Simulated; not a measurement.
Input deck for the program, then the block of the output on the nuclei.

The cell is a Materials Project structure (computed, not necessarily an observed phase).

```yaml
crystal:
  lattice:
    - [-4.012364, 4.012364, 6.161923]
    - [4.012364, -4.012364, 6.161923]
    - [4.012364, 4.012364, -6.161923]
  atoms:
    - { symbol: Rb, position: [0.185561, 0.685561, 0.871122] }
    - { symbol: Rb, position: [0.814439, 0.314439, 0.128878] }
    - { symbol: Rb, position: [0.685561, 0.814439, 0.5] }
    - { symbol: Rb, position: [0.314439, 0.185561, 0.5] }
    - { symbol: Rb, position: [0.25, 0.25, 0.0] }
    - { symbol: Rb, position: [0.75, 0.75, 0.0] }
    - { symbol: Mg, position: [0.25, 0.75, 0.5] }
    - { symbol: Mg, position: [0.75, 0.25, 0.5] }
    - { symbol: H, position: [0.471012, 0.971012, 0.75824] }
    - { symbol: H, position: [0.212772, 0.712772, 0.24176] }
    - { symbol: H, position: [0.971012, 0.212772, 0.5] }
    - { symbol: H, position: [0.712772, 0.471012, 0.5] }
    - { symbol: H, position: [0.528988, 0.028988, 0.24176] }
    - { symbol: H, position: [0.787228, 0.287228, 0.75824] }
    - { symbol: H, position: [0.028988, 0.787228, 0.5] }
    - { symbol: H, position: [0.287228, 0.528988, 0.5] }
    - { symbol: H, position: [0.5, 0.5, 0.0] }
    - { symbol: H, position: [0.0, 0.0, 0.0] }
kpoints:
  mp_grid: { grid: [5, 5, 5] }
scf:
  occupations: { method: fermi_dirac, width: 0.02 }
hamiltonian:
  xc: pbe
  pseudopotentials: { kind: paw }
output:
  forces: true
  stress: true
  populations: true
  efg:
    quadrupole_moments_barn: { Rb: 0.1335, Mg: 0.1994, H: 0.00285783 }
    contact_densities: true
```

```sh
dft run input.yaml --threads 1 --pin off --max-ram 2560MiB --backend cpu --events-out ev --progress --plain --runs-dir out
```

Of the output, the block on the nuclei alone is shown; the set-up, the SCF iterations, energies, forces and stress are cut. One atom of each set with nearly equal values is shown.

```
--- PAW observables at the nuclei: V_zz in 10²¹ V/m², potentials from the cell's mean, atoms counted from 1 ---
  atom   1  Rb V_zz =    -3.711119   η = 0.4420   by run symmetry: allowed   C_q = -11.9796 MHz
            electrostatic potential = -5301.767882 V   contact ρ = 361972.187012 e/Å³
  atom   5  Rb V_zz =    -2.737772   η = 0.0000   by run symmetry: allowed   C_q = -8.8376 MHz
            electrostatic potential = -5301.467319 V   contact ρ = 361970.729220 e/Å³
  atom   7  Mg V_zz =    -0.635294   η = 0.0000   by run symmetry: allowed   C_q = -3.0631 MHz
            electrostatic potential = -1098.451132 V   contact ρ = 7799.084967 e/Å³
  atom   9  H  V_zz =    +0.470563   η = 0.0256   by run symmetry: allowed   C_q = +0.0325 MHz
            electrostatic potential = -39.570518 V   contact ρ = 2.754003 e/Å³
  atom  17  H  V_zz =    -0.028369   η = 0.0000   by run symmetry: allowed   C_q = -0.0020 MHz
            electrostatic potential = -40.256587 V   contact ρ = 2.605086 e/Å³
```

Hardware: 1 thread of Arm Neoverse V2 (aarch64; 8 cores open to the job, memory cap 2.5 GiB, no GPU), a shared host with a load of 0.6 a core. Wall time 26 s, CPU time 26 s, peak memory 0.75 GiB.

Without spin–orbit coupling (the program notes it for Rb) the gradients can shift by some per cent, and by up to a factor of two, as the program warns.
